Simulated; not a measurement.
EuCo2P2:

```xyz
5
Lattice="-1.8908 1.8908 5.4350 1.8908 -1.8908 5.4350 1.8908 1.8908 -5.4350" Properties=species:S:1:pos:R:3 pbc="T T T"
Eu    0.0000    0.0000    0.0000
Co    1.8908    0.0000    2.7175
Co    0.0000    1.8908    2.7175
P     0.0000    0.0000    3.8273
P     0.0000    0.0000    7.0426
```

The cell is a database's computed one.

Base run:

- Program: an electronic-structure code
- Functional: PBEsol
- Potentials or basis: built-in PAW
- Cutoff: 420 eV (not typed: the program's choice for these potentials)
- k mesh: 8 × 8 × 8
- Occupations: fermi-dirac, width 0.05 eV
- Spin: collinear spin, ferromagnetic start
- Starting moments: [7.0, 2.0, 2.0, 0.0, 0.0] μB
- Fixed moment: 11 μB

Its results: pressure 2.7 GPa; site moments Eu +6.89; Co +1.44; P +0.13 μB; largest force 1.106 eV/Å.

Task: The run is repeated on the same cell with these changes: fixed moment from 11 μB to 16.5 μB; moments at the start from [7.0, 2.0, 2.0, 0.0, 0.0] to [10.5, 3.0, 3.0, 0.0, 0.0]. What comes out?

Result: Pressure 29.6 GPa; site moments Eu +7.37; Co +2.58; P +0.54 μB; largest force 3.393 eV/Å.

Caveats: the total moment is fixed, so each spin has its own Fermi level; the PAW data sets come from PBE, with cores solved anew for the run's functional, which leaves a small shift of forces and pressure; forces of over 1 eV/Å show positions far from the minimum, so gaps and moduli don't describe the material at rest; the thresholds are loose for stress; the pressure on the cell as given is tens of GPa (some runs).

Of two timed runs behind this (PBEsol single point; inputs of 5 atoms), the shorter took 23 s of wall time and the longer 32 s, on one thread of Intel Xeon at 2.3 GHz. Launch command: `dft run input.yaml --threads 1 --pin off --max-ram 3584MiB --backend cpu --events-out ev --progress --plain --runs-dir out`. The hosts were shared, so the times are rough. The program was a development build.
